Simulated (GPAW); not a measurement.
Runs of GPAW 26.7.0 on In. It takes space group Im-3m (No. 229, cubic). Conventional cell: a = 3.765 Å, b = 3.765 Å, c = 3.765 Å, α = 90.00°, β = 90.00°, γ = 90.00°. In (site symmetry m-3m) has 8 In at 3.26 Å as nearest neighbours. This isn't the form of In at room conditions, which is tetragonal.

| task | level | potentials or basis | cell | optimizer | fmax | max steps | convergence | eigensolver | gap on the mesh (eV) | pressure (GPa) | relaxed volume (Å³/atom) |
| --- | --- | --- | --- | --- | --- | --- | --- | --- | --- | --- | --- |
| relaxation of cell and atoms | LDA | the program's PAW data sets (release 1.2.1) made for this functional, pw | relaxed | BFGS | 0.02 eV/Å | 60 | density=1e-05 forces=0.0001 | - | none | 0.0 | 24.65 |
| relaxation of cell and atoms | r2SCAN | GPAW PAW data sets (gpaw-data 1.2.1), pw | relaxed | BFGS | 0.02 eV/Å | 60 | density=1e-05 forces=0.0001 | - | none | 0.0 | 26.41 |
| relaxation of cell and atoms | revPBE | the program's PAW data sets (release 1.2.1) made for this functional, pw | relaxed | BFGS | 0.02 eV/Å | 60 | density=1e-05 forces=0.0001 | - | none | 0.0 | (a) |
| relaxation of cell and atoms | PBEsol | PAW data sets generated in the run's folder for this functional, pw | relaxed | BFGS | 0.02 eV/Å | 60 | density=1e-05 forces=0.0001 | - | none | 0.1 | (b) |
| relaxation of cell and atoms | BLYP | PAW data sets generated in the run's folder for this functional, pw | relaxed | BFGS | 0.02 eV/Å | 60 | density=1e-05 forces=0.0001 | davidson | none | 0.1 | 31.02 |
| relaxation of cell and atoms | RPBE | the program's PAW data sets (release 1.2.1) made for this functional, pw | relaxed | BFGS | 0.02 eV/Å | 60 | density=1e-05 forces=0.0001 | - | none | 0.0 | 28.84 |

Alike in all rows: no spin polarisation; k mesh 10 × 10 × 10; cutoff (eV) 600; smearing fermi-dirac 0.05 eV.

**Question.** Estimate the missing entries.

**Answer.** (a) 28.47; (b) 25.51.

Caveats: the real-space grid changes only in steps as the cell moves; the PAW data sets were made with another functional, which shifts forces and pressure a little (some runs); the volume moved by over 15 % at a fixed basis, so the end points are rough (some runs).

A k mesh can miss the band edges, and the runs leave out spin-orbit coupling on In.

A gap of «none» marks a metal or a gap under the smearing width.

Runs at the PBE level aren't shown here.

Wall times: PBEsol cell relaxation, 45 s; revPBE cell relaxation, 53 s; RPBE cell relaxation, 54 s; LDA cell relaxation, 56 s; BLYP cell relaxation, 57 s; r2SCAN cell relaxation, 3.4 min. They ran on one thread of Arm Neoverse N1. The times give a sense of scale, and aren't a controlled comparison. The hosts were shared, so the times are rough.
